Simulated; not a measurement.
All numbers below come from an electronic-structure code, DFT PBE, scalar-relativistic, plane waves, PAW. Settings: cutoff 420 eV, Γ-centred meshes spaced at most about 0.3 Å⁻¹, and about 0.25 Å⁻¹ or finer for metals (2π included), Gaussian smearing. No spin polarisation.

Each guess is relaxed in cell and atoms at zero pressure, on a coarse mesh first where it starts far from rest and then on a converged one. The steps can't lower the symmetry of the start, but it can rise. Energies are static (0 K, no zero-point motion).

Two unrelaxed guesses for NbTe₂:

A.

```cif
data_structure
_symmetry_space_group_name_H-M 'P4mm'
_symmetry_Int_Tables_number 99
_cell_length_a 4.5933
_cell_length_b 4.5933
_cell_length_c 4.2553
_cell_angle_alpha 90.000
_cell_angle_beta 90.000
_cell_angle_gamma 90.000
_cell_volume 89.78
loop_
_atom_site_label
_atom_site_type_symbol
_atom_site_symmetry_multiplicity
_atom_site_Wyckoff_symbol
_atom_site_fract_x
_atom_site_fract_y
_atom_site_fract_z
_atom_site_occupancy
Nb1 Nb 1 a 0.00000 0.00000 0.81856 1
Te1 Te 2 c 0.50000 0.00000 0.80873 1
```

B.

```cif
data_structure
_symmetry_space_group_name_H-M 'P6/mmm'
_symmetry_Int_Tables_number 191
_cell_length_a 5.1215
_cell_length_b 5.1215
_cell_length_c 7.7242
_cell_angle_alpha 90.000
_cell_angle_beta 90.000
_cell_angle_gamma 120.000
_cell_volume 175.46
loop_
_atom_site_label
_atom_site_type_symbol
_atom_site_symmetry_multiplicity
_atom_site_Wyckoff_symbol
_atom_site_fract_x
_atom_site_fract_y
_atom_site_fract_z
_atom_site_occupancy
Nb1 Nb 2 e 0.00000 0.00000 0.19630 1
Te1 Te 4 h 0.33333 0.66667 0.30262 1
```

Question: Do they relax into the same structure? If not, which is lower?

Answer: No. B ends lower, by 48 meV/atom. A: P4mm at 29.9 Å³/atom → P4/mmm at 30.9 Å³/atom; B: P6/mmm at 29.2 Å³/atom → P6/mmm at 25.8 Å³/atom. Counting Te atoms around Nb (those within 1.25 times the shortest such distance or 1.15 times the sum of covalent radii), the end of A has Nb 4 and the end of B has Nb 6. The end of A holds Te–Te chains (shortest 2.97 Å); in the end of B the shortest Te–Te distance is 3.08 Å, near bonding range too. End of A. Conventional cell: a = 5.588 Å, c = 2.970 Å. Around Nb lie 4 Te at 2.79 Å and 2 Nb at 2.97 Å; Te is surrounded by 2 Nb at 2.79 Å and 2 Te at 2.97 Å. End of B. Conventional cell: a = 5.337 Å, c = 6.287 Å. Nb is surrounded by 1 Nb at 2.38 Å and 6 Te at 3.10 Å; around Te lie 5 Te at 3.08–3.15 Å and 3 Nb at 3.10 Å.

Ends held by symmetry can be saddle points. Neither end is the lowest form computed: that has space group C2/m (No. 12), is reached from a cell as deposited in COD and lies 0.69 eV/atom below the better end. Even the lowest of the cells shown lies +0.23 eV/atom against the elements. Spin–orbit coupling, which can matter for Te, is left out. Some types were kept out of the candidates beforehand, so the set may lack a known form.
